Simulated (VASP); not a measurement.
Set up this calculation in VASP 6.6.1, as the native input.

```
Task                   : relaxation of cell and atoms
Functional             : r2SCAN
Potentials or basis    : VASP PAW PBE potentials, release 64 (Ga_d, P)
Cutoff                 : 600 eV
k mesh                 : 9 × 9 × 4
Occupations            : gaussian, width 0.03 eV
Spin                   : no spin polarisation
Further INCAR settings : ALGO = Normal; EDIFF = 1e-06; IBRION = 2; EDIFFG = -0.01; NSW = 90; ISIF = 3
```

The structure of GaP lies in POSCAR:

```
GaP
1.0
    3.8417188846      0.0000000000      0.0000000000
   -1.9208594423      3.3270261483      0.0000000000
    0.0000000000      0.0000000000      6.3329327300
Ga P
2 2
Direct
    0.6666666700      0.3333333300      0.5000544900
    0.3333333300      0.6666666700      0.0000544900
    0.6666666700      0.3333333300      0.8739455100
    0.3333333300      0.6666666700      0.3739455100
```

Measurements of this composition are mostly on another form, of space group No. 216.

These files were run (other wordings do the same):

INCAR

```
PREC     = Accurate       # precision mode
ENCUT    = 600            # plane-wave cutoff, eV
EDIFF    = 1E-6           # SCF threshold, eV
ISMEAR   = 0              # smearing method
SIGMA    = 0.03           # smearing width, eV
LREAL    = False          # projectors in reciprocal space
LASPH    = True           # aspherical terms in the spheres
NELM     = 80             # most SCF steps
ALGO     = Normal         # electronic algorithm
ISIF     = 3              # what is computed and relaxed
LWAVE    = False          # write WAVECAR
LCHARG   = False          # write CHGCAR
METAGGA  = R2SCAN         # meta-GGA
LMIXTAU  = True         
IBRION   = 2              # ionic algorithm
NSW      = 90             # ionic steps
EDIFFG   = -0.01          # ionic threshold
KPAR     = 2
```

KPOINTS

```
Automatic mesh
0
Gamma
  9 9 4
```

Potentials or basis: VASP PAW PBE potentials, release 64 (Ga_d, P).

Launch:

```bash
$ cat potpaw_PBE.64/Ga_d/POTCAR potpaw_PBE.64/P/POTCAR > POTCAR
$ mpirun -np 2 vasp_std > vasp.out
```

Results of the run:

The pressure after relaxing is 0.0 GPa and the band gap on the k mesh is 1.73 eV, direct.

Caveat: the relaxation stopped at its first step, so nothing moved; the PAW data sets were made with another functional, which shifts forces and pressure a little; an odd mesh through Γ misses points on the zone boundary, where band edges often lie.

It took 3.7 min on 2 MPI ranks on Intel(R) Xeon(R) Platinum 8259CL CPU @ 2.50GHz (Skylake/Cascade Lake) (shared host), peak memory 0.26 GiB a rank.
